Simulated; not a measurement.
What is wrong with this input? (FeCo3)

Someone meant to compute FeCo3 with PBEsol, plane waves and PAW and wrote this input.

```yaml
crystal:
  lattice:
    - [2.46601, 0.0, 0.0]
    - [0.0, 2.46601, 0.0]
    - [0.0, 0.0, 7.063459]
  atoms:
    - { symbol: Fe, position: [0.0, 0.0, 0.0], spin: 0.1 }
    - { symbol: Co, position: [0.5, 0.5, 0.745404], spin: 0.1 }
    - { symbol: Co, position: [0.0, 0.0, 0.5], spin: 0.1 }
    - { symbol: Co, position: [0.5, 0.5, 0.254596], spin: 0.1 }
basis:
  ecutwfc: 420
kpoints:
  mp_grid: { grid: [16, 16, 6] }
hamiltonian:
  xc: pbesol
scf:
  occupations: { method: gaussian, width: 0.1 }
  lower_state_search: "off"
output:
  forces: true
  stress: true
  eigenvalues: true
  populations: true
magnetization:
  spin_polarized: true
```

Command:

```bash
dft run input.yaml --threads 1 --pin off --max-ram 2560MiB --backend cpu --events-out ev --progress --plain --runs-dir out
```

Output, shortened (HF is the Harris–Foulkes energy, dr2 the density residual in eV):

```text
PAW frozen core: Co, regenerated for the run's functional, and the local potential with it (the file was generated under x = pbe(κ = 0.804, μ = 0.2195), c = pbe(β = 0.0667))
Initial density: superposition of atomic densities
Starting moments: Σ|m| = 0.4 μB on 4 of 4 sites
SCF iter   1: HF=-19727.715660 eV  Δρ=6.24e-2 (↑6.23e-2 ↓6.24e-2) dr2=6.47e0  dr2_m=4.61e-3  M=0.382 μB ∫|m|=0.389 μB
spin=Collinear: Kerker preconditioning applied to the charge; magnetization (m = ρ↑ − ρ↓) channel mixes plain (no charge-response kernel on spin).
SCF iter   2: HF=-19728.043639 eV  Δρ=1.30e-1 (↑1.30e-1 ↓1.30e-1) dr2=4.33e1  dr2_m=1.89e-3  M=0.378 μB ∫|m|=0.389 μB
SCF iter   3: HF=-19727.405434 eV  Δρ=7.77e-2 (↑7.77e-2 ↓7.28e-2) dr2=1.45e1  dr2_m=5.71e-3  M=0.413 μB ∫|m|=0.427 μB
SCF iter   4: HF=-19727.131102 eV  Δρ=2.37e-2 (↑1.93e-2 ↓2.37e-2) dr2=6.88e-1  dr2_m=3.99e-3  M=0.407 μB ∫|m|=0.428 μB
   ...
SCF iter  68: F=-19727.095067 eV  HF=-19727.095067 eV  Δρ=1.66e-6 (↑1.66e-6 ↓1.23e-6) dr2=2.05e-9  dr2_m=4.14e-10  M=0.000 μB ∫|m|=0.000 μB
SCF iter  69: F=-19727.095067 eV  HF=-19727.095067 eV  Δρ=1.89e-6 (↑1.89e-6 ↓1.12e-6) dr2=1.47e-9  dr2_m=7.29e-10  M=0.000 μB ∫|m|=0.000 μB
SCF iter  70: F=-19727.095067 eV  HF=-19727.095067 eV  Δρ=5.83e-7 (↑2.69e-7 ↓5.83e-7) dr2=1.26e-10  dr2_m=5.53e-11  M=0.000 μB ∫|m|=0.000 μB
WARN: the starting moments were not kept: the SCF closed with an absolute magnetisation of 3.4e-5 μB, where they sum to 0.4 μB in size (4 sites). That is at most 0.1 of that sum. Measured as dr2_m measures the in/out step, that magnetisation stands 1.3e-9 eV from none, at or under the dr2_threshold of 1.0e-7 eV: it is no larger than a step whose dr2_m would equal this threshold. The system may hold no moment …
The SCF converged. Along the directions that its mixing steps explored, a Ritz value of the dielectric operator 1 − χ₀K read negative at each of the last 4 readings (its real part and the size of its imaginary part sum to between -0.31 and -0.12).
SCF 1 converged in 70 iterations: F = -19727.095067 eV  dr2 = 1.26e-10
No search for a lower state was made along the close's negative reading: the deck asks for none (scf.lower_state_search: off) (following: asked_to_warn; scf.lower_state_search in the input reference).
SCF converged after 70 iterations
Magnetization: 0.0000 μB (33.5000 up, 33.5000 down)
Absolute magnetization: 0.0000 μB (∫|ρ↑−ρ↓|, with the PAW one-centre terms)
Per-site moments (μB) at R_I (Å): [(2.7615e-5, 1.0172), (-9.0128e-7, 1.0142), (-2.1874e-6, 1.0142), (-9.0128e-7, 1.0142)]
Free energy (F): -19727.095067 eV
E sigma→0 (E₀):  -19727.075049 eV
Entropy (-TS):   -0.040037 eV (-10.009 meV/atom)
Fermi energy:    18.885957 eV
--- Forces (eV/Å), atoms counted from 1 ---
  atom   1  Fe    -0.00000000    -0.00000000     0.00000000
  atom   2  Co     0.00000000     0.00000000     0.62734781
  atom   3  Co    -0.00000000     0.00000000     0.00000000
  atom   4  Co     0.00000000     0.00000000    -0.62734781
--- Stress (GPa, compression-positive) ---
      -19.982927       0.000000       0.000000
        0.000000     -19.982927       0.000000
        0.000000       0.000000     -21.852482
  P = ⅓ Tr σ = -20.6061 GPa (-206.061 kbar)
```

Problem. What is the cause?
A. A cutoff meant in rydberg typed as eV
B. Too few SCF iterations allowed
C. One k-point for a metal
D. Starting moments far too small
E. An unconverged density accepted at the iteration limit

Solution. D. From so small a seed the loop ended on another magnetic state. The cure is moments near the expected size.

Mended input, as a difference:

```diff
 crystal:
   atoms:
-    - { symbol: Fe, position: [0.0, 0.0, 0.0], spin: 0.1 }
-    - { symbol: Co, position: [0.5, 0.5, 0.745404], spin: 0.1 }
-    - { symbol: Co, position: [0.0, 0.0, 0.5], spin: 0.1 }
-    - { symbol: Co, position: [0.5, 0.5, 0.254596], spin: 0.1 }
+    - { symbol: Fe, position: [0.0, 0.0, 0.0], spin: 2.76 }
+    - { symbol: Co, position: [0.5, 0.5, 0.745404], spin: 1.86 }
+    - { symbol: Co, position: [0.0, 0.0, 0.5], spin: 1.91 }
+    - { symbol: Co, position: [0.5, 0.5, 0.254596], spin: 1.86 }
 scf:
-  lower_state_search: "off"
```

Result of the mended run: no gap, site moments (μB) Fe +2.43, Co +1.66 (×2), Co +1.73. The faulty run's energy lay 152 meV per atom higher. The faulty run also carried warnings: seeded moment not kept.

The mended run took 39 s on 1 thread of Intel(R) Xeon(R) 6975P-C (Granite Rapids) (shared host), peak memory 0.88 GiB.